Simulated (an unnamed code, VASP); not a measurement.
Two plane-wave programs on HgSe

```
CELL_PARAMETERS angstrom
0.00000 3.03900 3.03900
3.03900 0.00000 3.03900
3.03900 3.03900 0.00000
ATOMIC_POSITIONS crystal
Hg 0.00000 0.00000 0.00000
Se 0.75000 0.75000 0.75000
```

Alike in both runs: task band structure; functional r2SCAN; k mesh 8 × 8 × 8; occupations fermi-dirac, width 0.05 eV; no spin polarisation.

|  | VASP | unnamed code |
| --- | --- | --- |
| version | VASP 6.6.1 | unnamed code |
| potentials or method | VASP PAW PBE potentials, release 64 (Hg, Se) | unnamed-code PAW |
| plane-wave cutoff (eV) | 520 | 500 |
| valence electrons in the cell | 18 | 36 |

|  | VASP | unnamed code | unnamed code less VASP |
| --- | --- | --- | --- |
| gap on the k mesh at the Fermi level (eV) | none | none | - |
| pressure (GPa) | 3.2 | 2.9 | -0.27 |

A gap of «none» marks a metal or a gap that the smearing closes. The functional is the same, so the differences come from potentials, cutoffs and numerics. The two sets of potentials don't hold the same shells in valence.

Caveats: spin-orbit coupling is left out, which moves the levels of the heavy elements; the PAW data sets were made with another functional, which shifts forces and pressure a little (VASP); the PAW data sets come from PBE, with cores solved anew for the run's functional, which leaves a small shift of forces and pressure (unnamed code).

Run times:

- unnamed code: 24 s of wall time on 2 threads of an Intel Xeon at 2.5 GHz (Skylake/Cascade Lake), started by `dft run input.yaml --threads 2 --pin off --max-ram 5632MiB --backend cpu --events-out ev --progress --plain --runs-dir out`.

Each time is that of a single run on a host shared with other jobs, which can slow it. A time includes anything else that the run computed. The unnamed code was a development build.
